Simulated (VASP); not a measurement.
# AlN, Born charge from the Berry-phase polarisation: which settings are enough?

AlN, P6_3mc (no. 186), 4 atoms in the cell. PBE, Born charge from Berry-phase polarisation; PAW potentials Al, N (PBE set). VASP 6.6.1.

Wanted: Born charge by displacement within 0.02 e.

Geometry: relaxed with this functional; Atom moved (from 0): 2.

The series start from k mesh: 8x8x4; Displacement (Å): 0.02; Plane-wave cutoff (eV): 520; SCF threshold (eV): 1e-7; Precision mode: Accurate. Each series keeps the choices made before it, and each single choice may use up half of a tolerance. Times cover all steps of a run.

## k mesh

| k mesh | Born charge by displacement (e) |
|---|---|
| 4x4x2 | -2.528 |
| 4x4x4 | -2.528 |
| 6x6x4 | -2.522 |
| 8x8x4 | -2.519 |
| 10x10x6 | -2.518 |
| 12x12x6 | -2.518 |
| 14x14x8 (reference) | -2.518 |

Chosen: 6x6x4, the loosest value from which every tighter one stays within half of the tolerance.

## Displacement (Å)

| Displacement (Å) | Born charge by displacement (e) | Time (s) |
|---|---|---|
| 0.02 | -2.522 | 34 |
| 0.005 | -2.522 | 28 |
| 0.05 | -2.523 | 30 |
| 0.1 | -2.527 | 30 |

Chosen: 0.02; no other choice that stays within half of the tolerance saves 30 % of the time.

## Plane-wave cutoff (eV)

| Plane-wave cutoff (eV) | Born charge by displacement (e) | Time (s) |
|---|---|---|
| 320 | -2.520 | 21 |
| 400 | -2.522 | 25 |
| 460 | -2.522 | 28 |
| 520 | -2.522 | 34 |
| 640 (reference) | -2.522 | 46 |

Chosen: 320.

## SCF threshold (eV)

| SCF threshold (eV) | Born charge by displacement (e) | Time (s) |
|---|---|---|
| 1e-6 | -2.520 | 18 |
| 1e-7 | -2.520 | 21 |
| 1e-8 (reference) | -2.520 | 24 |

Chosen: 1e-6.

## Precision mode

| Precision mode | Born charge by displacement (e) | Time (s) |
|---|---|---|
| Accurate | -2.520 | 18 |
| Normal | -2.520 | 11 |
| Single | -2.519 | 17 |

Chosen: Normal, the fastest of those that stay within half of the tolerance.

## All choices together

| Input | Born charge by displacement (e) | Time (s) |
|---|---|---|
| program defaults, k mesh 6x6x4 (naive) | no result | 9.9 |
| chosen settings | -2.520 | 11 |
| reference settings throughout | -2.518 | 456 |

The tolerance is met.

The naive input against the chosen one: PREC left to the program instead of Normal; ENCUT left to the program instead of 320; EDIFF left to the program instead of 1e-6; ISMEAR left to the program instead of 0; SIGMA left to the program instead of 0.02; LREAL left to the program instead of no; LASPH left to the program instead of yes.

## The input

INCAR:
```
SYSTEM = AlN
ALGO     = Normal         ! electronic algorithm
DIPOL    = 0.127 0.213 0.319
EDIFF    = 1E-6           ! SCF threshold, eV
ENCUT    = 320            ! plane-wave cutoff, eV
GGA      = PE             ! functional
ISMEAR   = 0              ! smearing method
KPAR     = 1            
LASPH    = .True.         ! aspherical terms in the spheres
LCALCPOL = .True.       
LCHARG   = .False.        ! write CHGCAR
LREAL    = .False.        ! projectors in reciprocal space
LWAVE    = .False.        ! write WAVECAR
NELM     = 120            ! most SCF steps
PREC     = Normal         ! precision mode
SIGMA    = 0.02           ! smearing width, eV
```

KPOINTS:
```
Automatic mesh
0
Gamma
  6 6 4
  0 0 0
```

POSCAR.step1:
```
AlN
 1.0000000000000000
     3.1281816420933954    0.0000000000000000    0.0000000000000000
    -1.5640908210466977    2.7090847697243223    0.0000000000000000
     0.0000000000000000    0.0000000000000000    5.0152113469840156
 Al  N
   2   2
Direct
  0.6666666667000030  0.3333333332999970  0.4992383562111424
  0.3333333332999970  0.6666666667000030  0.9992383562111423
  0.6602731760756492  0.3333333332999970  0.8807616437888601
  0.3333333332999970  0.6666666667000030  0.3807616437888602
```

POSCAR.step2:
```
AlN
 1.0000000000000000
     3.1281816420933954    0.0000000000000000    0.0000000000000000
    -1.5640908210466977    2.7090847697243223    0.0000000000000000
     0.0000000000000000    0.0000000000000000    5.0152113469840156
 Al  N
   2   2
Direct
  0.6666666667000030  0.3333333332999970  0.4992383562111424
  0.3333333332999970  0.6666666667000030  0.9992383562111423
  0.6730601573243569  0.3333333332999970  0.8807616437888601
  0.3333333332999970  0.6666666667000030  0.3807616437888602
```

Commands (each step's output is kept before the next begins):
```
cat potpaw_PBE.64/Al/POTCAR potpaw_PBE.64/N/POTCAR > POTCAR
cp POSCAR.step1 POSCAR
mpirun -np 4 vasp_std > vasp.out
rm WAVECAR CHG
cp POSCAR.step2 POSCAR
mpirun -np 4 vasp_std > vasp.out
```

Limits: the cell was relaxed beforehand at a higher cutoff and on a dense mesh; whether these settings would do for relaxing it wasn't tried.

The chosen input took VASP 6.6.1 11 s on 4 cores (Intel Xeon Platinum 8488C (Sapphire Rapids)), a shared host.

## An input that fails: a move of 0.00002 Å

VASP's message: VERY BAD NEWS! internal error in subroutine INVGRP: inverse of rotation matrix was not found (increase SYMPREC) 2.

Displacement (Å): 0.02 becomes 2e-5.
